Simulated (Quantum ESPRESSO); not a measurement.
**ZrIn under changes of volume**

One of the cells (21.967 Å³/atom); the others are scaled copies at fixed shape and fractional positions:

```
In Zr
1.0
     3.14065    0.00000    0.00000
     0.00000    3.14065    0.00000
     0.00000    0.00000    4.45410
In Zr
1 1
Direct
  0.50000 0.50000 0.50000
  0.00000 0.00000 0.00000
```

The cell comes from a database or a generator and needn't be the stable form of this composition.

```yaml
Program: Quantum ESPRESSO 7.5
Functional: PBE
Potentials_or_basis: SSSP 1.3 efficiency PBE
Cutoff: 748 eV
Density_cutoff: 5987 eV
k_mesh: 9 × 9 × 6
Occupations: fermi-dirac, width 0.05 eV
Spin: no spin polarisation
```

| volume (Å³/atom) | energy over the lowest point (meV/atom) | pressure (GPa) |
| --- | --- | --- |
| 20.649 | ? | ? |
| 21.088 | 17.13 | 5.3 |
| 21.528 | 5.80 | 3.0 |
| 21.967 | 0.28 | 1.0 |
| 22.406 | 0.00 | -0.9 |
| 22.846 | 4.56 | -2.5 |
| 23.285 | 13.51 | -4.1 |

Q: What does the run at 20.649 Å³/atom give?

A: Energy over the lowest point 35.04 meV/atom; pressure 7.8 GPa.

Worked out: A Birch-Murnaghan fit of order 3 (a polynomial in V^(-2/3)) to the other rows has its minimum at 22.21 Å³/atom with B0 = V·E''(V) = 92 GPa and B' = 3.5 at fixed shape and positions, which overstates the stiffness. It gives 34.74 meV/atom at 20.649 Å³/atom, against the run's 35.04, and -dE/dV = 7.6 GPa, against 7.8.

Energies are extrapolated to zero smearing.

Timing: 6 timed runs behind this (PBE single point; inputs of 2 atoms) took 34 to 42 s of wall time each (median 36 s), on one thread of Arm Neoverse V2. Launch command: `OMP_NUM_THREADS=1 pw.x -in pw.in > pw.out`. The hosts were shared with other jobs.
